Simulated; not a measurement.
SiNi3: the effect of target pressure

Crystal: SiNi3.

```xyz
4
Lattice="3.5420 0.0000 0.0000 0.0000 3.5420 0.0000 0.0000 0.0000 3.5420" Properties=species:S:1:pos:R:3 pbc="T T T"
Ni    1.7710    1.7710    0.0000
Ni    1.7710    0.0000    1.7710
Ni    0.0000    1.7710    1.7710
Si    0.0000    0.0000    0.0000
```

Alike in all runs:

```yaml
Program: an electronic-structure code
Task: relaxation of cell and atoms
Functional: PBEsol
Potentials_or_basis: all-electron LAPW, scalar-relativistic
Basis_error_allowed: 0.002 eV/atom
k_mesh: 8 × 8 × 8
Occupations: fermi-dirac, width 0.05 eV
Spin: collinear spin, ferromagnetic start
Starting_moments: "[1.0, 1.0, 1.0, 0.0] μB"
```

Each run relaxes the cell or the atoms first.

```tsv
target pressure	relaxed volume (Å³/atom)
0 GPa	10.36
5 GPa	10.16
10 GPa	9.98
20 GPa	?
30 GPa	9.39
```

Question: What does the run with target pressure 20 GPa give?

Answer: Relaxed volume 9.66 Å³/atom.

Worked out: In Murnaghan's law V^(-B') rises as a straight line in P. The other rows fit best with B' = 4.1, V0 = 10.36 Å³/atom and B0 = 248 GPa, which gives 9.66 Å³/atom at 20 GPa, against the run's 9.66.

Caveats: the starting moments weren't kept; the volume moved by over 15 % (some runs).

Time and hardware: 5 timed runs behind this (PBEsol cell relaxation; inputs of 4 atoms) took 31 to 37 s of wall time each (median 35 s), on 4 threads of Intel Xeon 6975P-C (Granite Rapids). Launch command: `dft run input.yaml --threads 4 --pin off --max-ram 12288MiB --backend cpu --events-out ev --progress --plain --runs-dir out`. The hosts were shared with other jobs. The program was a development build.
